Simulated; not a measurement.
## AgI across functionals

```
CELL_PARAMETERS angstrom
0.00000 3.23650 3.23650
3.23650 0.00000 3.23650
3.23650 3.23650 0.00000
ATOMIC_POSITIONS crystal
Ag 0.00000 0.00000 0.00000
I 0.75000 0.75000 0.75000
```

Atoms are numbered in the order listed.

The cell is COD entry 9008829, as deposited and not checked against the literature; nothing was relaxed. It differs from other determinations.

Spin–orbit coupling is left out, though it moves levels of the heavy atoms by tenths of an eV or more.

One fixed cell is solved with several functionals by LAPW (all electrons), scalar-relativistically. A positive pressure means that the functional wants a larger cell.

Sampling and basis: a Γ-centred 7×7×7 k mesh, Fermi–Dirac smearing of 0.01 eV, basis error target 0.5 meV/atom, no spin polarisation.

| setting | P (GPa) | gap over the k mesh and a high-symmetry path (eV) | lowest level at Γ above −25 eV, from the valence-band top or, without a gap, the Fermi level (eV) |
| --- | --- | --- | --- |
| PBE | ? | 1.34 | -12.87 |
| LDA | -2.06 | 1.05 | -12.97 |
| PBEsol | ? | 1.20 | -12.91 |
| r²SCAN | 1.56 | 1.83 | -13.24 |

(1) Fill in "P (GPa)" for the row "PBEsol".

(2) Fill in "P (GPa)" for the row "PBE".

Answers

(1) -0.34.

(2) 2.25.

Run times: 4 timed runs behind this (inputs of 2 atoms) needed 27 to 35 s of wall time each, on one thread of Arm Neoverse V1 or Intel Xeon Platinum 8259CL (Skylake/Cascade Lake). Launch command: `dft run input.yaml --threads 1 --pin off --max-ram 2048MiB --backend cpu --events-out ev --progress --plain --runs-dir out`. The hosts were shared with other jobs. The program was a development build.
